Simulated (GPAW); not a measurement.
# Ti3Sb (Pm-3n) in GPAW: notebook

Aim: see how the results for Ti3Sb move with the level of theory and the settings. Levels: RPBE, LDA, PBEsol+D3(BJ). Tasks: equation of state.

Program: GPAW 26.7.0. These are calculated values, not measurements. Logs are shortened: lines on timing, memory, paths and dates and some standing lists are left out, and cuts for length are marked. The log counts tension as positive stress, the text compression.

## Step 1: The crystal as given

It takes space group Pm-3n (No. 223, cubic). The conventional cell has a = 5.218 Å, b = 5.218 Å, c = 5.218 Å, α = 90.00°, β = 90.00°, γ = 90.00°. Sb (site symmetry m-3) is surrounded by 12 Ti at 2.92 Å. Ti (site symmetry -4m2) has 2 Ti at 2.61 Å and 4 Sb at 2.92 Å as nearest neighbours.

## Step 2: Equation of state, RPBE

run.py

```python
from ase import Atoms
from ase.eos import EquationOfState
from ase.io import Trajectory
from ase.units import GPa
from gpaw import GPAW, PW

atoms = Atoms(['Sb', 'Sb', 'Ti', 'Ti', 'Ti', 'Ti', 'Ti', 'Ti'],
              cell=[[5.2183, 0.0, 0.0],
                    [0.0, 5.2183, 0.0],
                    [0.0, 0.0, 5.2183]],
              scaled_positions=[[0.5, 0.5, 0.5],
                                [0.0, 0.0, 0.0],
                                [0.5, 0.25, 0.0],
                                [0.5, 0.75, 0.0],
                                [0.75, 0.0, 0.5],
                                [0.25, 0.0, 0.5],
                                [0.0, 0.5, 0.75],
                                [0.0, 0.5, 0.25]],
              pbc=True)

traj = Trajectory('eos.traj', 'w')
volumes, energies = [], []
for x in [0.94, 0.96, 0.98, 1.0, 1.02, 1.04, 1.06]:
    a = atoms.copy()
    a.set_cell(atoms.cell * x**(1 / 3), scale_atoms=True)
    calc = GPAW(mode=PW(600),
                xc='RPBE',
                kpts={'size': (4, 4, 4), 'gamma': True},
                occupations={'name': 'fermi-dirac', 'width': 0.05},
                nbands=85,
                convergence={'density': 1e-05, 'energy': 1e-05},
                maxiter=150,
                txt=f'eos-{x:.2f}.txt')
    a.calc = calc
    energies.append(a.get_potential_energy(force_consistent=True))
    volumes.append(a.get_volume())
    p = -a.get_stress()[:3].mean() / GPa
    calc.write(f'eos-{x:.2f}.gpw')
    traj.write(a)
    print(f'{x:.2f} {volumes[-1]:10.4f} A^3 {energies[-1]:14.6f} eV {p:9.3f} GPa', flush=True)

v0, e0, B = EquationOfState(volumes, energies, eos='birchmurnaghan').fit()
print(f'V0 = {v0:.4f} A^3, E0 = {e0:.6f} eV, B0 = {B / GPa:.2f} GPa')
```

Potentials or basis: the program's PAW data sets (release 1.2.1) made for this functional, pw.

Started as:

```console
$ OMP_NUM_THREADS=1 python run.py
```

Output:

```text
__  _  _
 | _ |_)|_||  |
 |__||  | ||/\| - 26.7.0

Input parameters:
  mode=PW(ecut=600.0),
  convergence={'density': 1e-05, 'energy': 1e-05},
  kpts=MonkhorstPack(size=(4, 4, 4), gamma=True),
  maxiter=150,
  nbands=85,
  occupations=Occupations(name='fermi-dirac', width=0.05),
  xc=XC(name='RPBE')

Diagonalizing LCAO Hamiltonian
Converting LCAO to pw mode
    .------------.
   /|            |
  / |            |
 * Ti            |
 |  |    Sb      |
 |  |            |
 | TTi-----Ti----.
 | /      Ti    /
 |/     Ti     /
 Sb-----------*

Atoms  # Å, Bohr magnetons
|   | symbol |        x |        y |        z |    initial magnetic moments |
|---|--------|----------|----------|----------|-----------------------------|
| 0 |     Sb | 2.555887 | 2.555887 | 2.555887 | ( 0.0000,  0.0000,  0.0000) |
| 1 |     Sb | 0.000000 | 0.000000 | 0.000000 | ( 0.0000,  0.0000,  0.0000) |
| 2 |     Ti | 2.555887 | 1.277944 | 0.000000 | ( 0.0000,  0.0000,  0.0000) |
| 3 |     Ti | 2.555887 | 3.833831 | 0.000000 | ( 0.0000,  0.0000,  0.0000) |
| 4 |     Ti | 3.833831 | 0.000000 | 2.555887 | ( 0.0000,  0.0000,  0.0000) |
| 5 |     Ti | 1.277944 | 0.000000 | 2.555887 | ( 0.0000,  0.0000,  0.0000) |
| 6 |     Ti | 0.000000 | 2.555887 | 3.833831 | ( 0.0000,  0.0000,  0.0000) |
| 7 |     Ti | 0.000000 | 2.555887 | 1.277944 | ( 0.0000,  0.0000,  0.0000) |

Unit cell  # Å
| periodic |        x |        y |        z |  lengths |    angles |
|----------|----------|----------|----------|----------|-----------|
|      yes | 5.111774 | 0.000000 | 0.000000 | 5.111774 | 90.000000 |
|      yes | 0.000000 | 5.111774 | 0.000000 | 5.111774 | 90.000000 |
|      yes | 0.000000 | 0.000000 | 5.111774 | 5.111774 | 90.000000 |

Number of symmetries: 24
Symmetry operations  # r_c * U_cc + t_c -> r_c
|    | kind |            matrix            |
|----|------|------------------------------|
|  0 |  E   |  1, 0, 0,  0, 1, 0,  0, 0, 1 |
|  1 |  σ   |  1, 0, 0,  0, 1, 0,  0, 0,-1 |
|  2 |  σ   |  1, 0, 0,  0,-1, 0,  0, 0, 1 |
|  3 |  C2  |  1, 0, 0,  0,-1, 0,  0, 0,-1 |
|  4 |  C3  |  0, 1, 0,  0, 0, 1,  1, 0, 0 |
|  5 |  S6  |  0, 1, 0,  0, 0, 1, -1, 0, 0 |
|  6 |  S6  |  0, 1, 0,  0, 0,-1,  1, 0, 0 |
|  7 |  C3  |  0, 1, 0,  0, 0,-1, -1, 0, 0 |
|  8 |  C3  |  0, 0, 1,  1, 0, 0,  0, 1, 0 |
|  9 |  S6  |  0, 0, 1,  1, 0, 0,  0,-1, 0 |
| 10 |  S6  |  0, 0, 1, -1, 0, 0,  0, 1, 0 |
| 11 |  C3  |  0, 0, 1, -1, 0, 0,  0,-1, 0 |
| 12 |  S6  |  0, 0,-1,  1, 0, 0,  0, 1, 0 |
| 13 |  C3  |  0, 0,-1,  1, 0, 0,  0,-1, 0 |
| 14 |  C3  |  0, 0,-1, -1, 0, 0,  0, 1, 0 |
| 15 |  S6  |  0, 0,-1, -1, 0, 0,  0,-1, 0 |
| 16 |  S6  |  0,-1, 0,  0, 0, 1,  1, 0, 0 |
| 17 |  C3  |  0,-1, 0,  0, 0, 1, -1, 0, 0 |
| 18 |  C3  |  0,-1, 0,  0, 0,-1,  1, 0, 0 |
| 19 |  S6  |  0,-1, 0,  0, 0,-1, -1, 0, 0 |
| 20 |  σ   | -1, 0, 0,  0, 1, 0,  0, 0, 1 |
| 21 |  C2  | -1, 0, 0,  0, 1, 0,  0, 0,-1 |
| 22 |  C2  | -1, 0, 0,  0,-1, 0,  0, 0, 1 |
| 23 |  i   | -1, 0, 0,  0,-1, 0,  0, 0,-1 |

BZ-sampling:
  Number of BZ points: 64
  Number of IBZ points: 11

  Monkhorst-Pack size: [4, 4, 4]
  Monkhorst-Pack shift: [0.125, 0.125, 0.125]

K-points  # in reciprocal-cell coordinates
|     |                                coordinates |     weight |
|-----|--------------------------------------------|------------|
|   0 | (  0.00000000,   0.00000000,   0.00000000) | 0.01562500 |
|   1 | (  0.25000000,   0.00000000,   0.00000000) | 0.09375000 |
|   2 | (  0.25000000,   0.25000000,   0.00000000) | 0.18750000 |
|   3 | (  0.25000000,   0.25000000,   0.25000000) | 0.12500000 |
|   4 | (  0.50000000,   0.00000000,   0.00000000) | 0.04687500 |
|   5 | (  0.50000000,   0.00000000,   0.25000000) | 0.09375000 |
|   6 | (  0.50000000,   0.25000000,   0.00000000) | 0.09375000 |
|   7 | (  0.50000000,   0.25000000,   0.25000000) | 0.18750000 |
|   8 | (  0.50000000,   0.50000000,   0.00000000) | 0.04687500 |
|   9 | (  0.50000000,   0.50000000,   0.25000000) | 0.09375000 |
| ... |                                            |            |
|  10 | (  0.50000000,   0.50000000,   0.50000000) | 0.01562500 |

Plane wave coefficients: 4492
Cutoff: 600.0 eV

Spin-components: 1 (collinear spins)
Bands:           85
Projectors:      48
Spin-degeneracy: 2
Datatype:        complex128

Parallelization:
  kpt:    1
  domain: 1
  band:   1

Density:
  Valence electrons: 102.0
  Components: 1
  Grid points: [30 30 30]
  Charge: 0.0  # |e|

Potential:
  Grid points: [30 30 30]

species:
  Sb:
    name:    Antimony
    Z:       51.0
    valence: 15
    core:    36
    charge:  0.0  # [|e|]
    compensation charges:
      type: gauss
      rc: 0.36  # [Å]
      lmax: 2
    cutoffs:
      filter: 2.23  # [Å]
      core: 2.23  # [Å]
    projectors
    | kind |    occ | energy [eV] | rcut [Å] |
    |------|--------|-------------|----------|
    |   5s |  2.000 |     -12.749 |    1.154 |
    |   5p |  3.000 |      -4.786 |    1.233 |
    |   4d | 10.000 |     -33.516 |    1.196 |
    |    s |        |      14.463 |    1.154 |
    |    p |        |      22.425 |    1.233 |
    |    d |        |      -6.304 |    1.196 |

    Using partial waves for Sb as LCAO basis

  Ti:
    name:    Titanium
    Z:       22.0
    valence: 12
    core:    10
    charge:  0.0  # [|e|]
    compensation charges:
      type: gauss
      rc: 0.38  # [Å]
      lmax: 2
    cutoffs:
      filter: 2.23  # [Å]
      core: 1.02  # [Å]
    projectors
    | kind |    occ | energy [eV] | rcut [Å] |
    |------|--------|-------------|----------|
    |   3s |  2.000 |     -62.726 |    1.270 |
    |   4s |  2.000 |      -4.420 |    1.270 |
    |   3p |  6.000 |     -38.898 |    1.058 |
    |   4p |  0.000 |      -1.472 |    1.058 |
    |   3d |  2.000 |      -4.207 |    1.058 |
    |    d |        |      23.004 |    1.058 |

    Using partial waves for Ti as LCAO basis

Reference energy: -491953.957023  # eV

eigensolver:
  PPCG
  Converge bands: occupied
  niter=2

density mixing:
  MSR1-Mixer
  Pratt-step length: 0.05
  Maximum mixing coefficient: 0.75
  Old densities: 10
  SVD Regularization: 0.005
  Good broyden scale: 1.0
  Trust region scale: 1.0
  Backstep threshold: 4.0
  History deletion threshold: 6.0
  Fourier metric: weight=20.0, sigma=0.015

occupation numbers:
  Fermi-Dirac:
    width: 0.0500  # eV

poisson solver:
  ecut: 4800.0  # eV

xc functional:
  name: RPBE with 2 nearest neighbor stencil

convergence criteria:
- Maximum integral of absolute [dens]ity change: 1e-05 electrons / valence electron
- Maximum [total energy] change in last 3 cyles: 1e-05 eV / valence electron
- Maximum integral of absolute [eigenst]ate change: 4e-08 eV^2 / valence electron
maximum number of iterations: 150

SCF iterations
|iter     | |      energy | eigst |  dens |
|---------|-|-------------|-------|-------|
|iter:   1| |  -49.099459 | +0.60 |       |
|iter:   2| |  -49.137453 | -1.22 | -1.39 |
|iter:   3| |  -53.029958 | -0.32 | -1.40 |
|iter:   4| |  -48.224002 | -0.49 | -1.16 |
|iter:   5| |  -48.143324 | -1.86 | -1.82 |
|iter:   6| |  -48.158180 | -2.75 | -2.38 |
|iter:   7| |  -48.159477 | -3.77 | -3.02 |
|iter:   8| |  -48.159591 | -4.62 | -3.57 |
|iter:   9| |  -48.159597c| -5.47 | -4.00 |
|iter:  10| |  -48.159599c| -6.08 | -4.34 |
|iter:  11| |  -48.159600c| -6.83 | -4.79 |
|iter:  12| |  -48.159600c| -7.52c| -5.30c|

Converged in 12 steps
Energy contributions relative to reference atoms: (reference = -491953.957023)

Energy contributions:
  Kinetic:          65.999097
  Coulomb:         -53.509278
  Zero:              0.101707
  External:          0.000000
  Xc:              -60.691529
  Entropy:          -0.119194
  Spinorbit:         0.000000
  ----------------------------
  Free energy:     -48.219197
  Extrapolated:    -48.159600

dipole moment: (-50.716342, -50.716342, -50.716342)  # |e|*Ang

Fermi level: 10.443
Eigenvalues  # (at kpt = [0.000, 0.000, 0.000])
| band index |      eig [eV] | occ [0-2] |
|------------|---------------|-----------|
|          0 |       -46.163 |     2.000 |
|        ... |               |           |
|         44 |         8.933 |     2.000 |
|         45 |         8.933 |     2.000 |
|         46 |         8.933 |     2.000 |
|         47 |         9.214 |     2.000 |
|         48 |         9.865 |     2.000 |
|         49 |        10.194 |     1.986 |
|         50 |        10.194 |     1.986 |
|         51 |        10.194 |     1.986 |
|         52 |        10.833 |     0.001 |
|         53 |        10.833 |     0.001 |
|         54 |        12.188 |     0.000 |
|         55 |        12.731 |     0.000 |
|         56 |        12.731 |     0.000 |
|         57 |        12.731 |     0.000 |
|         58 |        13.124 |     0.000 |
|         59 |        13.124 |     0.000 |
|        ... |               |           |
|         84 |        20.463 |     0.000 |

No gap
No difference between direct/indirect transitions

Stress tensor  # eV/Ang^3
|         x |         y |         z |
|-----------|-----------|-----------|
| -0.071288 |  0.000000 |  0.000000 |
|  0.000000 | -0.071288 |  0.000000 |
|  0.000000 |  0.000000 | -0.071288 |

# Writing to eos-0.94.gpw (mode='')
```

stdout:

```text
0.94   133.5719 A^3     -48.219197 eV    11.422 GPa
0.96   136.4138 A^3     -48.406416 eV     8.224 GPa
0.98   139.2558 A^3     -48.538734 eV     5.334 GPa
1.00   142.0977 A^3     -48.621818 eV     2.721 GPa
1.02   144.9397 A^3     -48.661397 eV     0.358 GPa
1.04   147.7816 A^3     -48.661925 eV    -1.778 GPa
1.06   150.6236 A^3     -48.624588 eV    -3.708 GPa
V0 = 146.3182 A^3, E0 = -48.666188 eV, B0 = 109.97 GPa
```

Run time: 11 min. Hardware: 1 thread of Arm Neoverse V2, shared host; peak memory 0.59 GiB.

Results:

```yaml
Equilibrium_volume: 18.29 Å³/atom
Bulk_modulus: 110 GPa
Pressure_derivative_of_the_bulk_modulus: "4.2 (rough: it moves with the points fitted)"
```

Energy against volume, from the lowest point:
```
volume (Å³/atom)  energy (meV/atom)
          16.696              55.34
          17.052              31.94
          17.407              15.40
          17.762               5.01
          18.117               0.07
          18.473               0.00
          18.828               4.67
```

## Step 3: Equation of state, LDA

run.py, as its differences from that of step 2:

```diff
@@ -26,3 +26,3 @@
     calc = GPAW(mode=PW(600),
-                xc='RPBE',
+                xc='LDA',
                 kpts={'size': (4, 4, 4), 'gamma': True},
```

Potentials or basis: the program's PAW data sets (release 1.2.1) made for this functional, pw.

Started as:

```console
$ OMP_NUM_THREADS=1 python run.py
```

It took 10 min on 1 thread of Arm Neoverse V2, shared host; peak memory 0.59 GiB.

The run converged. Its results:

* Equilibrium volume: 16.60 Å³/atom (rough: see the caveat)
* Bulk modulus: 139 GPa (rough)

Energy against volume, from the lowest point:
```tsv
volume (Å³/atom)	energy (meV/atom)
16.696	0.00
17.052	4.86
17.407	15.52
17.762	31.31
18.117	51.58
18.473	75.83
18.828	103.93
```

Caveat: the minimum lies near or beyond the end of the volumes run. Spin-orbit coupling is left out, which matters for the levels of Sb.

## Step 4: Equation of state, PBEsol+D3(BJ)

run.py

```python
from ase.calculators.mixing import SumCalculator
from ase.eos import EquationOfState
from ase.io import Trajectory
from ase.spacegroup import crystal
from ase.units import GPa
from dftd3.ase import DFTD3
from gpaw import GPAW, PW, setup_paths

setup_paths.insert(0, '.')

# Sb 2a
# Ti 6c
atoms = crystal(['Sb', 'Ti'],
                basis=[[0.5, 0.5, 0.5],
                       [0.5, 0.25, 0.0]],
                spacegroup=223, setting=1,  # Pm-3n
                cellpar=[5.2183, 5.2183, 5.2183, 90.0, 90.0, 90.0],
                primitive_cell=True)

traj = Trajectory('eos.traj', 'w')
volumes, energies = [], []
for x in [0.94, 0.96, 0.98, 1.0, 1.02, 1.04, 1.06]:
    a = atoms.copy()
    a.set_cell(atoms.cell * x**(1 / 3), scale_atoms=True)
    calc = GPAW(mode=PW(600),
                xc='PBEsol',
                kpts={'size': (4, 4, 4), 'gamma': True},
                occupations={'name': 'fermi-dirac', 'width': 0.05},
                nbands=85,
                convergence={'density': 1e-05, 'energy': 1e-05},
                maxiter=150,
                txt=f'eos-{x:.2f}.txt')
    a.calc = SumCalculator([calc, DFTD3(method='pbesol', damping='d3bj')])
    energies.append(a.get_potential_energy())
    volumes.append(a.get_volume())
    p = -a.get_stress()[:3].mean() / GPa
    calc.write(f'eos-{x:.2f}.gpw')
    traj.write(a)
    print(f'{x:.2f} {volumes[-1]:10.4f} A^3 {energies[-1]:14.6f} eV {p:9.3f} GPa', flush=True)

v0, e0, B = EquationOfState(volumes, energies, eos='birchmurnaghan').fit()
print(f'V0 = {v0:.4f} A^3, E0 = {e0:.6f} eV, B0 = {B / GPa:.2f} GPa')
```

Potentials or basis: PAW data sets generated in the run's folder for this functional, pw.

Started as:

```console
$ gpaw-setup -f PBEsol Sb Ti
$ OMP_NUM_THREADS=1 python run.py
```

Output:

```text
__  _  _
 | _ |_)|_||  |
 |__||  | ||/\| - 26.7.0

Input parameters:
  mode=PW(ecut=600.0),
  convergence={'density': 1e-05, 'energy': 1e-05},
  kpts=MonkhorstPack(size=(4, 4, 4), gamma=True),
  maxiter=150,
  nbands=85,
  occupations=Occupations(name='fermi-dirac', width=0.05),
  xc=XC(name='PBEsol')

Diagonalizing LCAO Hamiltonian
Converting LCAO to pw mode
    .------------.
   /|            |
  / |            |
 * Ti            |
 |  |    Sb      |
 |  |            |
 | TTi-----Ti----.
 | /      Ti    /
 |/     Ti     /
 Sb-----------*

Atoms  # Å, Bohr magnetons
|   | symbol |        x |        y |        z |    initial magnetic moments |
|---|--------|----------|----------|----------|-----------------------------|
| 0 |     Sb | 2.555887 | 2.555887 | 2.555887 | ( 0.0000,  0.0000,  0.0000) |
| 1 |     Sb | 0.000000 | 0.000000 | 0.000000 | ( 0.0000,  0.0000,  0.0000) |
[... 183 lines left out ...]
|iter:   6| |  -56.233183 | -2.78 | -2.41 |
|iter:   7| |  -56.233466 | -3.96 | -3.29 |
|iter:   8| |  -56.233499c| -4.78 | -3.74 |
|iter:   9| |  -56.233505c| -5.66 | -4.15 |
|iter:  10| |  -56.233506c| -6.35 | -4.46 |
|iter:  11| |  -56.233507c| -7.18 | -4.97 |
|iter:  12| |  -56.233507c| -7.60c| -5.58c|

Converged in 12 steps
Energy contributions relative to reference atoms: (reference = -491596.052810)

Energy contributions:
  Kinetic:          49.220796
  Coulomb:         -38.478754
  Zero:              0.074545
  External:          0.000000
  Xc:              -66.990445
  Entropy:          -0.119296
  Spinorbit:         0.000000
  ----------------------------
  Free energy:     -56.293155
  Extrapolated:    -56.233507

dipole moment: (-50.936310, -50.936310, -50.936310)  # |e|*Ang

Fermi level: 10.196
Eigenvalues  # (at kpt = [0.000, 0.000, 0.000])
| band index |      eig [eV] | occ [0-2] |
|------------|---------------|-----------|
|          0 |       -46.034 |     2.000 |
|        ... |               |           |
|         44 |         8.691 |     2.000 |
|         45 |         8.691 |     2.000 |
|         46 |         8.691 |     2.000 |
|         47 |         8.956 |     2.000 |
|         48 |         9.613 |     2.000 |
|         49 |         9.958 |     1.983 |
[... 8 lines left out ...]
|         58 |        12.871 |     0.000 |
|         59 |        12.871 |     0.000 |
|        ... |               |           |
|         84 |        20.224 |     0.000 |

No gap
No difference between direct/indirect transitions

Stress tensor  # eV/Ang^3
|         x |         y |         z |
|-----------|-----------|-----------|
| -0.017803 |  0.000000 |  0.000000 |
|  0.000000 | -0.017803 |  0.000000 |
|  0.000000 |  0.000000 | -0.017803 |

# Writing to eos-0.94.gpw (mode='')
```

stdout:

```text
0.94   133.5719 A^3     -61.601422 eV    -3.662 GPa
0.96   136.4138 A^3     -61.525067 eV    -6.286 GPa
0.98   139.2558 A^3     -61.403734 eV    -8.633 GPa
1.00   142.0977 A^3     -61.242591 eV   -10.734 GPa
1.02   144.9397 A^3     -61.046665 eV   -12.611 GPa
1.04   147.7816 A^3     -60.819977 eV   -14.287 GPa
1.06   150.6236 A^3     -60.563115 eV   -15.780 GPa
<dir> UserWarning: The minimum volume of your fit is not in your volumes.  You may not have a minimum in your dataset!
  warnings.warn(
V0 = 130.6999 A^3, E0 = -61.628847 eV, B0 = 143.81 GPa
```

eos-0.96.txt:

```text
SCF iterations
|iter     | |      energy | eigst |  dens |
|---------|-|-------------|-------|-------|
|iter:   1| |  -57.380243 | +0.58 |       |
|iter:   2| |  -57.352690 | -1.26 | -1.39 |
|iter:   3| |  -60.100565 | -0.37 | -1.40 |
|iter:   4| |  -56.357442 | -0.55 | -1.21 |
|iter:   5| |  -56.259822 | -1.99 | -1.85 |
|iter:   6| |  -56.269751 | -2.88 | -2.40 |
[... 45 lines left out ...]
|         59 |        12.527 |     0.000 |
|        ... |               |           |
|         84 |        19.755 |     0.000 |

No gap
No difference between direct/indirect transitions

Stress tensor  # eV/Ang^3
|        x |        y |        z |
|----------|----------|----------|
| 0.000227 | 0.000000 | 0.000000 |
| 0.000000 | 0.000227 | 0.000000 |
| 0.000000 | 0.000000 | 0.000227 |

# Writing to eos-0.96.gpw (mode='')
```

It took 11 min on 1 thread of Arm Neoverse V2, shared host; peak memory 0.49 GiB.

What came out:

| Property | Result |
| --- | --- |
| Equilibrium volume | 16.34 Å³/atom (rough: see the caveat) |
| Bulk modulus | 144 GPa (rough) |

Energy against volume, from the lowest point:
```
volume (Å³/atom)  energy (meV/atom)
          16.696               0.00
          17.052               9.49
          17.407              24.60
          17.762              44.68
          18.117              69.10
          18.473              97.36
          18.828             129.39
```

Caveat: the minimum lies near or beyond the end of the volumes run. The run has no spin-orbit coupling, so splittings on Sb are missing.
